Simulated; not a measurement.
**Gradients around a point defect in SnO with Zn replacing Sn**

Defect: Zn replacing Sn, neutral cell, 32 atoms; a supercell of SnO (space group P4/nmm) built from a Materials Project structure (computed, not necessarily an observed phase), with all atoms left at the host's positions.

Space group P4mm (No. 99); a = 7.6274, c = 9.7738 Å.

| site | Wyckoff | site symmetry | x | y | z |
| --- | --- | --- | --- | --- | --- |
| Zn | 1a | 4mm | 0.0000 | 0.0000 | 0.1177 |
| Sn2 | 1a | 4mm | 0.0000 | 0.0000 | 0.6177 |
| Sn3 | 2c | 2mm. | 0.0000 | 0.5000 | 0.1177 |
| Sn4 | 2c | 2mm. | 0.0000 | 0.5000 | 0.6177 |
| Sn7 | 1b | 4mm | 0.5000 | 0.5000 | 0.1177 |
| Sn8 | 1b | 4mm | 0.5000 | 0.5000 | 0.6177 |
| Sn9 | 4d | ..m | 0.2500 | 0.7500 | 0.3823 |
| Sn10 | 4d | ..m | 0.2500 | 0.7500 | 0.8823 |
| O17 | 4e | .m. | 0.2500 | 0.0000 | 0.0000 |
| O18 | 4e | .m. | 0.2500 | 0.0000 | 0.5000 |
| O19 | 4f | .m. | 0.2500 | 0.5000 | 0.0000 |
| O20 | 4f | .m. | 0.2500 | 0.5000 | 0.5000 |

One atom of each set is listed.

The numbers come from a DFT calculation (PBE, plane waves and PAW, scalar-relativistic, 420 eV cutoff, Γ-centred 3×3×2 k-points, Fermi–Dirac smearing 0.01 eV).

C_Q = eQV_zz/h, which is 24.18 MHz for Q = 1 b and V_zz = 10²¹ V/m²; η = (V_xx − V_yy)/V_zz.

Moments used: Q(67Zn) = 122.0 mb; Q(17O) = -25.58 mb. A dash for C_Q marks nuclei without such a moment.

The last gradient column comes from a run on the pure host: its own cell of 4 atoms at the same lattice, PBE, 9×9×7 k-points, atoms as given. Small differences can come from the two k-meshes. The host run has forces up to 0.4 eV/Å, so its positions are off equilibrium and its gradients hang on them. Its pressure is 4 GPa.

Task: What gradients do the nuclei at and around the defect feel?

Result: The run is not spin-polarised.

```json
{"site": "Zn", "atoms alike": "1", "distance (Å)": "0.00", "V_zz (10²¹ V/m²)": "2.43", "η": "0.00", "C_Q (MHz)": "7.18", "V_zz (η) in the pure host": "Sn -17.46 (0.00)"}
{"site": "O17", "atoms alike": "4", "distance (Å)": "2.23", "V_zz (10²¹ V/m²)": "2.46", "η": "0.86", "C_Q (MHz)": "-1.52", "V_zz (η) in the pure host": "0.074 (0.00)"}
{"site": "Sn10", "atoms alike": "4", "distance (Å)": "3.54", "V_zz (10²¹ V/m²)": "-17.08", "η": "0.07", "C_Q (MHz)": "–", "V_zz (η) in the pure host": "-17.46 (0.00)"}
{"site": "Sn9", "atoms alike": "4", "distance (Å)": "3.74", "V_zz (10²¹ V/m²)": "-16.82", "η": "0.01", "C_Q (MHz)": "–", "V_zz (η) in the pure host": "-17.46 (0.00)"}
{"site": "Sn3", "atoms alike": "2", "distance (Å)": "3.81", "V_zz (10²¹ V/m²)": "-18.71", "η": "0.22", "C_Q (MHz)": "–", "V_zz (η) in the pure host": "-17.46 (0.00)"}
{"site": "O18", "atoms alike": "4", "distance (Å)": "4.20", "V_zz (10²¹ V/m²)": "-0.13", "η": "0.10", "C_Q (MHz)": "0.079", "V_zz (η) in the pure host": "0.074 (0.00)"}
{"site": "O20", "atoms alike": "4", "distance (Å)": "5.67", "V_zz (10²¹ V/m²)": "-0.51", "η": "0.50", "C_Q (MHz)": "0.315", "V_zz (η) in the pure host": "0.074 (0.00)"}
{"site": "Sn8", "atoms alike": "1", "distance (Å)": "7.28", "V_zz (10²¹ V/m²)": "-16.88", "η": "0.00", "C_Q (MHz)": "–", "V_zz (η) in the pure host": "-17.46 (0.00)"}
```

The nearest sites are listed, then the nearest (where missing) and the farthest of each element: 8 of 12 sites, with |V_zz| up to 17.94 on the others.

Against the pure host, among the host's own atoms, the gradient tensor moves most on Sn3 at 3.81 Å, by 2.67 along its most changed direction (V_zz from -17.46 to -18.71); on Sn8, the farthest listed (7.28 Å), it moves by 0.59. On O18 and O20 the largest value lies along another axis than in the host, so the two V_zz can't be compared directly.

The impurity has 4 O at 2.23 Å.

The defect repeats with the cell of 32 atoms, so it feels its images. Sn3, O20 and Sn8 lie about as near to a second image as to the first, so V_zz and η there (zeros too) aren't those beside a lone defect. Without spin–orbit coupling (the program notes it for Sn) the gradients can shift by some per cent, and by up to a factor of two as the program warns. With a gap of 0.5 eV on this mesh, small gradients can still move by 0.1 × 10²¹ V/m² or more as the k-mesh gets denser. The neighbours have not yet relaxed around the defect (largest force 1.8 eV/Å), and relaxing can change the values around it severalfold. Where η is near 1 the sign of V_zz means little.

Hardware: 1 thread of Arm Neoverse V1 (aarch64; 8 cores open to the job, memory cap 3.0 GiB, no GPU), a shared host with a load of 0.5 a core. Wall time 2.6 min, CPU time 2.6 min, peak memory 1.2 GiB.
